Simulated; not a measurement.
## SrCd: strain energy, fitted

SrCd, Pm-3m, a = 3.980 Å. The structure is a COD entry; whether it is the stable form wasn't checked. The program: PBEsol, PAW, 420 eV, Γ-centred 14×14×14 mesh on 2 atoms, Gaussian smearing 0.10 eV; no spin polarisation. Series: biaxial strain in the a-b plane, c and atoms relaxed; x is the strain in per cent. y is the free energy over the unstrained cell, V0 = 31.518 Å³/atom.

```
x (%) y (meV/atom)
 -6.0         31.68
 -4.0         15.01
 -2.0             ?
  0.0          0.00
  2.0          3.87
  4.0         14.56
  6.0         31.04
```

Q: Fit y = c2 x² + c3 x³ to the other rows, turn c2 into a modulus, and predict the missing energy.

A: Least squares on the rows shown. y = 0.88031 x² − 0.0016171 x³. In eV per unit strain² c2 is 8.803; M is the biaxial modulus (E = M V0 ε²): 8.803 × 160.2 / (31.518) = 45 GPa. With a term in x⁴ added, the coefficient of x² becomes 0.9677, 10 % more, which shows how far this figure hangs on the form. At x = -2.0 the fit asked for gives 3.53 meV/atom. The run gave 3.74 meV/atom, so the fit is 0.21 meV/atom too low, within the rms miss on the fitted rows (0.52 meV/atom).

Wall times with 2 atoms in the input, where recorded: PBEsol single point, 1.9 s; PBEsol cell relaxation (6 runs), 20 to 25 s each. They ran on one thread of AMD EPYC 9R45 (Zen 5). The times give a sense of scale, and aren't a controlled comparison. The hosts were shared with other jobs. The program was a development build.
